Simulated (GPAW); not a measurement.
Here is a GPAW 26.7.0 calculation.

run.py

```python
from ase.eos import EquationOfState
from ase.io import Trajectory, read
from ase.units import GPa
from gpaw import GPAW, PW

atoms = read('CdTe.cif')

traj = Trajectory('eos.traj', 'w')
volumes, energies = [], []
for x in [0.94, 0.96, 0.98, 1.0, 1.02, 1.04, 1.06]:
    a = atoms.copy()
    a.set_cell(atoms.cell * x**(1 / 3), scale_atoms=True)
    calc = GPAW(mode=PW(600),
                xc='MGGA_X_TPSS+MGGA_C_TPSS',
                kpts={'size': (6, 6, 6), 'gamma': True},
                occupations={'name': 'fermi-dirac', 'width': 0.05},
                nbands=18,
                convergence={'density': 1e-05, 'energy': 1e-05},
                eigensolver='davidson',
                maxiter=150,
                txt=f'eos-{x:.2f}.txt')
    a.calc = calc
    energies.append(a.get_potential_energy(force_consistent=True))
    volumes.append(a.get_volume())
    p = -a.get_stress()[:3].mean() / GPa
    calc.write(f'eos-{x:.2f}.gpw')
    traj.write(a)
    print(f'{x:.2f} {volumes[-1]:10.4f} A^3 {energies[-1]:14.6f} eV {p:9.3f} GPa', flush=True)

v0, e0, B = EquationOfState(volumes, energies, eos='birchmurnaghan').fit()
print(f'V0 = {v0:.4f} A^3, E0 = {e0:.6f} eV, B0 = {B / GPa:.2f} GPa')
```

Contents of CdTe.cif:

```cif
data_CdTe
_cell_length_a 4.53255447
_cell_length_b 4.53255447
_cell_length_c 4.53255447
_cell_angle_alpha 60.00000000
_cell_angle_beta 60.00000000
_cell_angle_gamma 60.00000000
_space_group_name_H-M_alt 'P1'
_space_group_name_Hall 'P 1'
_space_group_IT_number 1
loop_
_space_group_symop_operation_xyz
'x,y,z'
loop_
_atom_site_label
_atom_site_type_symbol
_atom_site_symmetry_multiplicity
_atom_site_Wyckoff_symbol
_atom_site_fract_x
_atom_site_fract_y
_atom_site_fract_z
_atom_site_occupancy
Te1 Te 1 a 0.7500000000 0.7500000000 0.7500000000 1
Cd1 Cd 1 a 0.0000000000 0.0000000000 0.0000000000 1
```

Potentials or basis: GPAW PAW data sets (gpaw-data 1.2.1), pw.

The run is started by

```sh
$ OMP_NUM_THREADS=1 python run.py
```

Estimate the equilibrium volume.

35.57 Å³/atom (rough: see the caveat).

What does it give for the bulk modulus?

36 GPa (rough).

Energy against volume, from the lowest point:
```tsv
volume (Å³/atom)	energy (meV/atom)
30.947	86.84
31.605	60.90
32.263	40.21
32.922	24.24
33.580	12.50
34.239	4.55
34.897	0.00
```

Caveat: the minimum lies near or beyond the end of the volumes run; the PAW data sets were made with another functional, which shifts forces and pressure a little. The run has no spin-orbit coupling, so splittings on Te are missing.

Run time: the TPSS equation of state behind this (2 atoms in its input) took 8.1 min (wall time) on one thread of Arm Neoverse V1. The host was shared with other jobs, which can slow a run.
